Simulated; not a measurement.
**Cd: changes ranked by their effect on the pressure**

```yaml
crystal:
  lattice:
    - [2.97887, 0.00000, 0.00000]
    - [-1.48944, 2.57978, 0.00000]
    - [0.00000, 0.00000, 5.61765]
  atoms:
    - { symbol: Cd, position: [0.33333, 0.66667, 0.25000] }
    - { symbol: Cd, position: [0.66667, 0.33333, 0.75000] }
```

Atom numbers follow the list: Cd1, Cd2.

The cell is COD entry 9008490, as deposited and not checked against the literature; nothing was relaxed.

The calculation used DFT, PBE, all-electron LAPW, scalar-relativistic.

Sampling and basis: a Γ-centred 14×14×7 k mesh, Fermi–Dirac smearing of 0.05 eV, basis error target 0.25 meV/atom, no spin polarisation.

In this reference run the pressure is 3.0 GPa (positive in compression). Each change below is made alone, on the same k mesh, with fractional coordinates held unless an atom is moved; x, y and z are the Cartesian axes.

Problem. Order the changes by the shift of the pressure, most negative first.
A. spin-orbit coupling on
B. functional r2scan
C. volume scaled by 1.02
D. functional lda
E. no relativity
F. functional pbesol

Solution. D (-7.3 GPa), F (-4.4 GPa), B (-2.4 GPa), C (-1.2 GPa), A (-0.2 GPa), E (+3.3 GPa).

Time and hardware: 7 timed runs behind this (inputs of 2 atoms) needed 13 s to 2.1 min of wall time each (median 15 s), on one thread of Arm Neoverse V1 or Arm Neoverse V2 (where recorded). Some hosts were shared, and the program was a development build.
